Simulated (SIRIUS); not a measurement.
The system is YS.

```xyz
2
Lattice="0.0000 2.7437 2.7437 2.7437 0.0000 2.7437 2.7437 2.7437 0.0000" Properties=species:S:1:pos:R:3 pbc="T T T"
Y     2.7437    2.7437    2.7437
S     0.0000    0.0000    0.0000
```

```yaml
Program: SIRIUS 7.12.0
Task: single point
Functional: PBE
Potentials_or_basis: PseudoDojo 0.4.1 PBE standard (scalar relativistic)
Cutoff: 983 eV
Density_cutoff: 3932 eV
k_mesh: 8 × 8 × 8
Occupations: fermi-dirac, width 0.05 eV
Spin: no spin polarisation
```

On this cell: pressure 2.4 GPa; largest force zero by symmetry; band gap on the k mesh none (metal or under the smearing width).

The same run follows on a disturbed copy (atoms moved at random, drawn with an rms of 0.05 Å):

```
CELL_PARAMETERS angstrom
0.00000 2.74365 2.74365
2.74365 0.00000 2.74365
2.74365 2.74365 0.00000
ATOMIC_POSITIONS crystal
Y 0.49795 0.50090 0.49032
S 0.99014 0.01013 0.00429
```

Q: What changes?

A: The energy (extrapolated to zero smearing) moves by +8.3 meV/atom; pressure 2.6 GPa; largest force 0.498 eV/Å; band gap on the k mesh none (metal or under the smearing width).

Forces in eV/Å, atoms in the order of the input:
```
Y    0.481  0.125  0.029
S   -0.481 -0.125 -0.029
```

Stress tensor (GPa, compression positive):
```
 2.95 -0.03 -0.01
-0.03  2.39  0.00
-0.01  0.00  2.35
```

Of two timed runs behind this (PBE single point; inputs of 2 atoms), the shorter took 14 s of wall time and the longer 2 min, on one thread of AMD EPYC 9R45 (Zen 5). The hosts were shared with other jobs, which can slow a run.
